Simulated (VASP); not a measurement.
NaMgF3:

```
Mg Na F
1.0
     3.95084    0.00000    0.00000
     0.00000    3.95084    0.00000
     0.00000    0.00000    3.95084
Mg Na F
1 1 3
Direct
  0.50000 0.50000 0.50000
  0.00000 0.00000 0.00000
  0.00000 0.50000 0.50000
  0.50000 0.00000 0.50000
  0.50000 0.50000 0.00000
```

The cell comes from a database or a generator and needn't be the stable form of this composition.

Base run:

* Program: VASP 6.6.1
* Functional: HSE06
* Potentials or basis: VASP PAW PBE potentials, release 64 (Mg, Na_pv, F)
* Cutoff: 520 eV
* k mesh: 4 × 4 × 4
* Occupations: gaussian, width 0.02 eV
* Spin: no spin polarisation

Its results: band gap on the k mesh 8.09 eV, indirect (least direct gap 8.53 eV); pressure -2.6 GPa.

Problem. The run is repeated on the same cell with these changes: functional from HSE06 to HSE03. What comes out?

Solution. Band gap on the k mesh 7.79 eV, indirect (least direct gap 8.22 eV); pressure -2.6 GPa.

Caveats: the PAW data sets were made with another functional, which shifts forces and pressure a little.

Wall time of the runs with 5 atoms in the input: HSE06 band structure, 6.2 min; HSE03 band structure, 6.3 min. They ran on 4 MPI ranks of Intel Xeon Platinum 8559C (Emerald Rapids). Launch command: `mpirun -np 4 vasp_std > vasp.out`. Each time covers all that its run computed. The hosts were shared with other jobs, which can slow a run.
